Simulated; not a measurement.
# MgTe (Fm-3m): settings compared

The runs below take MgTe through single point, relaxation of cell and atoms, with PBE, PBE+D3(BJ).

Everything below comes from runs of the program. Logs are shortened: lines on timing, memory, paths and dates and some standing lists are left out, and cuts for length are marked.

## 1. The structure

It takes space group Fm-3m (No. 225, cubic). The conventional cell has a = 5.945 Å, b = 5.945 Å, c = 5.945 Å, α = 90.00°, β = 90.00°, γ = 90.00°. Te (site symmetry m-3m) has 6 Mg at 2.97 Å as nearest neighbours. Around Mg (site symmetry m-3m) lie 6 Te at 2.97 Å.

The cell comes from a database or a generator and needn't be the stable form of this composition.

## 2. Single point, PBE

input.yaml reads:

```yaml
crystal:
  lattice:
    - [0.0, 2.97239522, 2.97239522]
    - [2.97239522, 0.0, 2.97239522]
    - [2.97239522, 2.97239522, 0.0]
  atoms:
    - { symbol: Te, position: [0.5, 0.5, 0.5] }
    - { symbol: Mg, position: [0.0, 0.0, 0.0] }
hamiltonian:
  xc: pbe
  pseudopotentials: { kind: paw }
kpoints:
  mp_grid: { grid: [8, 8, 8] }
scf:
  occupations: { method: gaussian, width: 0.027 }
output:
  forces: true
  stress: true
  eigenvalues: true
```

Potentials or basis: built-in PAW.

Launch:

```console
> dft run input.yaml --threads 2 --pin off --max-ram 5632MiB --backend cpu --events-out ev --progress --plain --runs-dir out
```

The log of the run:

```text
Warning: RAYON_NUM_THREADS=2 ignored (pool sized by the plan → 2); use --threads N
Engine: dft, x86_64-unknown-linux-gnu
Pseudopotentials: kind: paw
Pseudopotential: Te, paw, valence charge 16, recommended cutoff 420 eV (normal), Te.paw
Pseudopotential: Mg, paw, valence charge 10, recommended cutoff 420 eV (normal), Mg.paw
Functional definition: PBE
  parameter kappa = 0.804
  parameter beta = 0.06672455060314922
  exchange = pbe_x(kappa = kappa, mu = beta*pi^2/3)
  correlation = pbe_c(beta = beta)
Crystal: 2 atoms, lattice volume = 52.523 Å³
Basis set: ecut = 420 eV, 965 PW (Γ), exchange–correlation on 60×60×60 points (8 copies of the dense FFT grid, shifted against one another)
Bands: 17, of which v1, the nominal top of the filled ones, is band 13 counted from 1 (12 counted from 0)
Symmetry: 48 space group operations
Space group: Fm-3m (ITA 225), of the structure as read, at distance tolerance 3.7e-5 Å
k-points: 29 of 512
Non-local potential: Te, projectors of the file, l = 0: 2, l = 1: 2, l = 2: 2, l = 3: 2
Non-local potential: Mg, projectors of the file, l = 0: 3, l = 1: 2, l = 2: 1
PAW form: soft (Blöchl's): semilocal exchange-correlation on the pseudo side does not see the compensation charge
PAW one-centre angular grid: Te, 590 points (default); XC on 64 Gauss nodes
PAW one-centre angular grid: Mg, 110 points (default); XC on 64 Gauss nodes
Initial density: superposition of atomic densities (neutral atoms: chi_scale 0, normalization atom), corrected by the library's trained network
Initial wavefunctions: pseudopotential atomic-orbital guess
Functional: x = pbe(κ = 0.804, μ = 0.2195149727645171), c = pbe(β = 0.06672455060314922)
SCF iter   1: F=—  HF=-8905.394356 eV  |F-HF|=—  |Δ(HF+E_count)|=         —  Δρ=1.49e-3  dr2=1.90e-3  ethr=1.77e-3  ⟨swp⟩=6.0  Hψ=2625  notcnv=0
preconditioner: auto → none  [insulator: Δε(μ)=0.426 eV  Ē_g=9.520 eV  σ=0.027 eV  W_gap=1.00  n_scr=14 (ndim 8)  ℏωp=14.5 eV  f_vac=0.000  D(μ)=0.00/eV (n_scr^D=0)  ε∞_Penn≈3.3]
SCF iter   2: F=—  HF=-8905.392715 eV  |F-HF|=—  |Δ(HF+E_count)|=   1.64e-3  Δρ=6.47e-4  dr2=3.17e-4  ethr=7.29e-6  ⟨swp⟩=2.5  Hψ=1229  notcnv=0
SCF iter   3: F=—  HF=-8905.392791 eV  |F-HF|=—  |Δ(HF+E_count)|=   7.53e-5  Δρ=2.68e-4  dr2=5.18e-5  ethr=1.22e-6  ⟨swp⟩=2.0  Hψ=753  notcnv=0
SCF iter   4: F=—  HF=-8905.392769 eV  |F-HF|=—  |Δ(HF+E_count)|=   2.20e-5  Δρ=1.00e-4  dr2=3.84e-6  ethr=1.99e-7  ⟨swp⟩=2.0  Hψ=754  notcnv=0
iter 5 did not close the SCF: its close was put off for the readings that it lacked (scf_convergence_deferred on its scf_iter line)
SCF iter   5: F=-8905.392773 eV  HF=-8905.392773 eV  |F-HF|=4.17e-8  |Δ(HF+E_count)|=   4.62e-6  Δρ=9.84e-6  dr2=3.09e-8  ethr=1.48e-8  ⟨swp⟩=2.0  Hψ=754  notcnv=0
SCF iter   6: F=-8905.392773 eV  HF=-8905.392773 eV  |F-HF|=2.38e-9  |Δ(HF+E_count)|=   5.34e-8  Δρ=2.38e-6  dr2=3.38e-9  ethr=1.19e-10  ⟨swp⟩=3.0  Hψ=2049  notcnv=0
SCF 1 converged in 6 iterations: F = -8905.392773 eV  dr2 = 3.38e-9
SCF converged after 6 iterations
Free energy (F): -8905.392773 eV
Harris-Foulkes:  -8905.392773 eV  (|F-HF|=2.38e-9)
Internal energy: -8905.392773 eV  (E = F + TS)
E sigma→0 (E₀):  -8905.392773 eV
Fermi energy:    7.920310 eV
--- Per-component energies (eV) ---
  E_band       = -600.438079
  E_kinetic    = 257.218842
  E_local      = -2788.021768  (includes V_loc(G=0)·N_el)
  E_nonlocal   = -214.416172
  E_hartree    = 1348.734736
  E_xc         = -153.789277
  E_vxc        = -142.305947  (∫ρ·V_xc dr)
  E_paw        = -4955.991122  (= ΣΔE_a)
  E_vpaw       = -410.385144  (= ΣTr[D̂ρ^β])
  E_aug_tail   = -0.000232  (compensation charges beyond the density's cutoff)
  E_ewald      = -2399.127781
  E_smearing   = -0.000000  (= −TS)
  E_closure    = -0.000000  (closes the sum)
  Σ components = -8905.392773   (vs F -8905.392773, Δ=0.00e0)
--- Forces (eV/Å), atoms counted from 1 ---
  atom   1  Te     0.00000000    -0.00000000    -0.00000000
  atom   2  Mg    -0.00000000    -0.00000000    -0.00000000
  max |Σ_I F_I| component: 4.15e-29 eV/Å
--- Stress (GPa, compression-positive) ---
        0.730723      -0.000000      -0.000000
        0.000000       0.730723       0.000000
        0.000000       0.000000       0.730723
  P = ⅓ Tr σ = 0.7307 GPa (7.307 kbar)
--- Band table (eV; the first three rows and the last of 29) ---
  k-point 0: bands = ["-68.4091", "-35.1621", "-35.1621", "-35.1621", "-28.0267", "-28.0267", "-28.0157", "-28.0157", "-28.0157", "-3.7340", "7.6917", "7.6917", "7.6917", "9.8919", "13.7229", "13.7229", "13.7229"]
  k-point 1: bands = ["-68.4091", "-35.1622", "-35.1621", "-35.1621", "-28.0266", "-28.0266", "-28.0156", "-28.0155", "-28.0155", "-3.6046", "6.4801", "7.6010", "7.6010", "10.7769", "13.5461", "13.8816", "13.8816"]
  k-point 2: bands = ["-68.4091", "-35.1626", "-35.1622", "-35.1622", "-28.0265", "-28.0265", "-28.0153", "-28.0149", "-28.0149", "-3.2523", "4.7424", "7.4077", "7.4077", "11.1448", "13.0883", "13.0883", "14.1934"]
  k-point 28: bands = ["-68.4091", "-35.1627", "-35.1627", "-35.1626", "-28.0272", "-28.0258", "-28.0147", "-28.0147", "-28.0128", "-2.2203", "4.4700", "4.4700", "4.9564", "10.9593", "12.9926", "14.1205", "14.1205"]
```

It took 0.53 s on 2 threads of Intel Xeon 6975P-C (Granite Rapids), shared host; peak memory 0.37 GiB.

What came out:

```
Free energy            : -8905.3928 eV
Pressure               : 0.7 GPa
Band gap on the k mesh : 0.46 eV, indirect (least direct gap 2.20 eV)
```

Levels at points of the mesh, in eV from the valence-band top:
```
             k point  band 10  band 11  band 12  band 13  band 14  band 15  band 16  band 17
  (0.00, 0.00, 0.00)   -11.43     0.00     0.00     0.00     2.20     6.03     6.03     6.03
 (0.00, 0.00, -0.50)   -10.29    -4.84    -0.51    -0.51     3.19     4.47     4.47     6.09
(0.00, -0.50, -0.50)    -9.95    -4.08    -1.81    -1.81     0.46     3.11    10.05    10.05
```

Caveat: spin-orbit coupling is left out, which moves the levels of the heavy elements. A k mesh can miss the band edges.

## 3. Single point, PBE

input.yaml: that of step 2 with these lines changed.

```diff
@@ -14,3 +14,3 @@
 scf:
-  occupations: { method: gaussian, width: 0.027 }
+  occupations: { method: gaussian, width: 0.028 }
 output:
```

Potentials or basis: built-in PAW.

Launch:

```console
> dft run input.yaml --threads 2 --pin off --max-ram 5632MiB --backend cpu --events-out ev --progress --plain --runs-dir out
```

The log of the run:

```text
Warning: RAYON_NUM_THREADS=2 ignored (pool sized by the plan → 2); use --threads N
Engine: dft, x86_64-unknown-linux-gnu
Pseudopotentials: kind: paw
Pseudopotential: Te, paw, valence charge 16, recommended cutoff 420 eV (normal), Te.paw
Pseudopotential: Mg, paw, valence charge 10, recommended cutoff 420 eV (normal), Mg.paw
Functional definition: PBE
  parameter kappa = 0.804
  parameter beta = 0.06672455060314922
  exchange = pbe_x(kappa = kappa, mu = beta*pi^2/3)
  correlation = pbe_c(beta = beta)
Crystal: 2 atoms, lattice volume = 52.523 Å³
Basis set: ecut = 420 eV, 965 PW (Γ), exchange–correlation on 60×60×60 points (8 copies of the dense FFT grid, shifted against one another)
Bands: 17, of which v1, the nominal top of the filled ones, is band 13 counted from 1 (12 counted from 0)
Symmetry: 48 space group operations
Space group: Fm-3m (ITA 225), of the structure as read, at distance tolerance 3.7e-5 Å
k-points: 29 of 512
Non-local potential: Te, projectors of the file, l = 0: 2, l = 1: 2, l = 2: 2, l = 3: 2
Non-local potential: Mg, projectors of the file, l = 0: 3, l = 1: 2, l = 2: 1
PAW form: soft (Blöchl's): semilocal exchange-correlation on the pseudo side does not see the compensation charge
PAW one-centre angular grid: Te, 590 points (default); XC on 64 Gauss nodes
PAW one-centre angular grid: Mg, 110 points (default); XC on 64 Gauss nodes
Initial density: superposition of atomic densities (neutral atoms: chi_scale 0, normalization atom), corrected by the library's trained network
Initial wavefunctions: pseudopotential atomic-orbital guess
Functional: x = pbe(κ = 0.804, μ = 0.2195149727645171), c = pbe(β = 0.06672455060314922)
SCF iter   1: F=—  HF=-8905.394356 eV  |F-HF|=—  |Δ(HF+E_count)|=         —  Δρ=1.49e-3  dr2=1.90e-3  ethr=1.77e-3  ⟨swp⟩=6.0  Hψ=2624  notcnv=0
preconditioner: auto → none  [insulator: Δε(μ)=0.426 eV  Ē_g=9.520 eV  σ=0.028 eV  W_gap=1.00  n_scr=14 (ndim 8)  ℏωp=14.5 eV  f_vac=0.000  D(μ)=0.00/eV (n_scr^D=0)  ε∞_Penn≈3.3]
SCF iter   2: F=—  HF=-8905.392715 eV  |F-HF|=—  |Δ(HF+E_count)|=   1.64e-3  Δρ=6.47e-4  dr2=3.17e-4  ethr=7.29e-6  ⟨swp⟩=2.5  Hψ=1223  notcnv=0
SCF iter   3: F=—  HF=-8905.392791 eV  |F-HF|=—  |Δ(HF+E_count)|=   7.55e-5  Δρ=2.68e-4  dr2=5.18e-5  ethr=1.22e-6  ⟨swp⟩=2.0  Hψ=753  notcnv=0
SCF iter   4: F=—  HF=-8905.392769 eV  |F-HF|=—  |Δ(HF+E_count)|=   2.22e-5  Δρ=1.00e-4  dr2=3.84e-6  ethr=1.99e-7  ⟨swp⟩=2.0  Hψ=754  notcnv=0
iter 5 did not close the SCF: its close was put off for the readings that it lacked (scf_convergence_deferred on its scf_iter line)
SCF iter   5: F=-8905.392773 eV  HF=-8905.392773 eV  |F-HF|=4.16e-8  |Δ(HF+E_count)|=   4.62e-6  Δρ=9.84e-6  dr2=3.09e-8  ethr=1.48e-8  ⟨swp⟩=2.0  Hψ=754  notcnv=0
SCF iter   6: F=-8905.392773 eV  HF=-8905.392773 eV  |F-HF|=2.38e-9  |Δ(HF+E_count)|=   5.38e-8  Δρ=2.38e-6  dr2=3.38e-9  ethr=1.19e-10  ⟨swp⟩=3.0  Hψ=2050  notcnv=0
SCF 1 converged in 6 iterations: F = -8905.392773 eV  dr2 = 3.38e-9
SCF converged after 6 iterations
Free energy (F): -8905.392773 eV
Harris-Foulkes:  -8905.392773 eV  (|F-HF|=2.38e-9)
Internal energy: -8905.392773 eV  (E = F + TS)
E sigma→0 (E₀):  -8905.392773 eV
Fermi energy:    7.920310 eV
--- Per-component energies (eV) ---
  E_band       = -600.438078
  E_kinetic    = 257.218842
  E_local      = -2788.021768  (includes V_loc(G=0)·N_el)
  E_nonlocal   = -214.416172
  E_hartree    = 1348.734735
  E_xc         = -153.789277
  E_vxc        = -142.305947  (∫ρ·V_xc dr)
  E_paw        = -4955.991121  (= ΣΔE_a)
  E_vpaw       = -410.385144  (= ΣTr[D̂ρ^β])
  E_aug_tail   = -0.000232  (compensation charges beyond the density's cutoff)
  E_ewald      = -2399.127781
  E_smearing   = -0.000000  (= −TS)
  E_closure    = 0.000000  (closes the sum)
  Σ components = -8905.392773   (vs F -8905.392773, Δ=0.00e0)
--- Forces (eV/Å), atoms counted from 1 ---
  atom   1  Te     0.00000000    -0.00000000     0.00000000
  atom   2  Mg    -0.00000000     0.00000000     0.00000000
  max |Σ_I F_I| component: 2.84e-29 eV/Å
--- Stress (GPa, compression-positive) ---
        0.730723      -0.000000       0.000000
       -0.000000       0.730723       0.000000
        0.000000      -0.000000       0.730723
  P = ⅓ Tr σ = 0.7307 GPa (7.307 kbar)
--- Band table (eV; the first three rows and the last of 29) ---
  k-point 0: bands = ["-68.4091", "-35.1621", "-35.1621", "-35.1621", "-28.0267", "-28.0267", "-28.0157", "-28.0157", "-28.0157", "-3.7340", "7.6917", "7.6917", "7.6917", "9.8919", "13.7229", "13.7229", "13.7229"]
  k-point 1: bands = ["-68.4091", "-35.1622", "-35.1621", "-35.1621", "-28.0266", "-28.0266", "-28.0156", "-28.0155", "-28.0155", "-3.6046", "6.4801", "7.6010", "7.6010", "10.7769", "13.5461", "13.8816", "13.8816"]
  k-point 2: bands = ["-68.4091", "-35.1626", "-35.1622", "-35.1622", "-28.0265", "-28.0265", "-28.0153", "-28.0149", "-28.0149", "-3.2523", "4.7424", "7.4077", "7.4077", "11.1448", "13.0883", "13.0883", "14.1934"]
  k-point 28: bands = ["-68.4091", "-35.1627", "-35.1627", "-35.1626", "-28.0272", "-28.0258", "-28.0147", "-28.0147", "-28.0128", "-2.2203", "4.4700", "4.4700", "4.9564", "10.9593", "12.9926", "14.1205", "14.1205"]
```

Run time: 0.54 s. Hardware: 2 threads of Intel Xeon 6975P-C (Granite Rapids), shared host; peak memory 0.38 GiB.

Results:

| Property | Result |
| --- | --- |
| Free energy | -8905.3928 eV |
| Pressure | 0.7 GPa |
| Band gap on the k mesh | 0.46 eV, indirect (least direct gap 2.20 eV) |

Levels at points of the mesh, in eV from the valence-band top:
```
             k point  band 10  band 11  band 12  band 13  band 14  band 15  band 16  band 17
  (0.00, 0.00, 0.00)   -11.43     0.00     0.00     0.00     2.20     6.03     6.03     6.03
 (0.00, 0.00, -0.50)   -10.29    -4.84    -0.51    -0.51     3.19     4.47     4.47     6.09
(0.00, -0.50, -0.50)    -9.95    -4.08    -1.81    -1.81     0.46     3.11    10.05    10.05
```

Caveat: spin-orbit coupling is left out, which moves the levels of the heavy elements. A k mesh can miss the band edges.

## 4. Relaxation of cell and atoms, PBE+D3(BJ)

input.yaml: that of step 3 with these lines changed.

```diff
@@ -11,2 +11,3 @@
   pseudopotentials: { kind: paw }
+  dispersion: d3bj
 kpoints:
@@ -14,3 +15,3 @@
 scf:
-  occupations: { method: gaussian, width: 0.028 }
+  occupations: { method: fermi_dirac, width: 0.05 }
 output:
@@ -19 +20,9 @@
   eigenvalues: true
+  write_density: true
+  write_potential: true
+  elf: true
+  volumetric_format: npy
+relax:
+  f_tol: 0.01
+  max_steps: 40
+  cell: { stress_tol: 0.05 }
```

Launch:

```console
> dft run input.yaml --threads 2 --pin off --max-ram 5632MiB --backend cpu --events-out ev --progress --plain --runs-dir out
```

Run time: 2.3 s. Hardware: 2 threads of Intel Xeon 6975P-C (Granite Rapids), shared host; peak memory 0.38 GiB.

It converged, with:

- Free energy: -8906.1776 eV
- Relaxed volume: 25.37 Å³/atom
- Relaxed cell: a = 4.156 Å, b = 4.156 Å, c = 4.156 Å, α = 60.00°, β = 60.00°, γ = 60.00°
- Space group after relaxing (to 0.05 Å): Fm-3m (No. 225)
- Energy gained by relaxing: 4.9 meV/atom
- Ionic steps: 4
- Pressure after relaxing: 0.0 GPa
- Band gap on the k mesh: 0.48 eV, indirect (least direct gap 2.38 eV)

Step by step:
```tsv
step	energy change (eV)	largest force (eV/Å)	volume (Å³)
1	0.0000	0.0000	52.52
2	-0.0089	0.0000	50.11
3	-0.0100	0.0000	50.75
4	-0.0099	0.0000	50.75
```

Final structure:
```
Te Mg
1.0
     0.00000    2.93851    2.93851
     2.93851    0.00000    2.93851
     2.93851    2.93851    0.00000
Te Mg
1 1
Direct
  0.50000 0.50000 0.50000
  0.00000 0.00000 0.00000
```

Levels at points of the mesh, in eV from the valence-band top:
```tsv
k point	band 11	band 12	band 13	band 14	band 15	band 16
(0.00, 0.00, 0.00)	0.00	0.00	0.00	2.43	6.00	6.00
(0.00, 0.00, -0.50)	-5.03	-0.55	-0.55	3.22	4.48	4.48
(0.00, -0.50, -0.50)	-4.27	-1.91	-1.91	0.48	3.00	10.30
```

Caveat: the plane-wave basis is chosen anew once the cell has moved, so the energies of steps on either side of that aren't comparable; spin-orbit coupling is left out, which moves the levels of the heavy elements.

## 5. The runs side by side

| task | level | cell | smearing | gap on the mesh (eV) | pressure (GPa) |
| --- | --- | --- | --- | --- | --- |
| single point | PBE | as given | gaussian 0.027 eV | 0.46 | 0.7 |
| single point | PBE | as given | gaussian 0.028 eV | 0.46 | 0.7 |
| relaxation of cell and atoms | PBE+D3(BJ) | relaxed | fermi-dirac 0.05 eV | 0.48 | 0.0 |

Alike in all rows: potentials or basis built-in PAW; no spin polarisation; k mesh 8 × 8 × 8; cutoff (eV) 420.

Caveats: spin-orbit coupling is left out, which moves the levels of the heavy elements; the plane-wave basis is chosen anew once the cell has moved, so the energies of steps on either side of that aren't comparable (some runs).

Absolute energies hang on the potentials; compare differences alone.
